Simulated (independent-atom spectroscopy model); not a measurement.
Simulated survey. Each area is atoms × Dirac-Hartree-Slater cross section × dipole angular factor (unpolarised light) × TPP-2M mean free path, with flat transmission and tabulated elemental binding energies, so there are no chemical shifts. The TPP-2M gap parameter is set to 0, which shortens the paths if the solid is an insulator. Listed are full shells bound by more than 14 eV, with kinetic energy above 150 eV and area above 1 % of the strongest (a doublet is listed only if both partners pass the cuts on binding and kinetic energy, and then whole if its stronger partner passes 1 %); Auger lines and the 2s levels of N, O and F are left out, and shallow levels are bands in real solids. Conditions: photon energy 1486.7 eV, 54.7° between source and analyser; density 6.675 g/cm³.

Q: Every element of the compound shows at least one peak. Which elements are present, and in what ratio?

```
binding energy (eV)  relative intensity
               58.3                15.6
               63.7                 8.0
               97.0                 7.2
              188.0                 1.7
              368.3               100.0
              374.0                68.8
              532.0                24.6
              573.0                66.8
              603.8                32.5
              719.0                21.7
```

In this model the signal per atom, relative to the largest, is 1.00 for the peak at 368.3, 0.0514 for the peak at 188.0, 0.246 for the peak at 532.0.

A: Ag₃BO₃. Assignments: 58.3 Ag 4p3/2, 63.7 Ag 4p1/2, 97.0 Ag 4s, 188.0 B 1s, 368.3 Ag 3d5/2, 374.0 Ag 3d3/2, 532.0 O 1s, 573.0 Ag 3p3/2, 603.8 Ag 3p1/2, 719.0 Ag 3s. Intensity over signal per atom gives Ag 100.0/1.00 ≈ 100, B 1.7/0.0514 ≈ 33, O 24.6/0.246 ≈ 100, in the ratio 3 : 1 : 3.
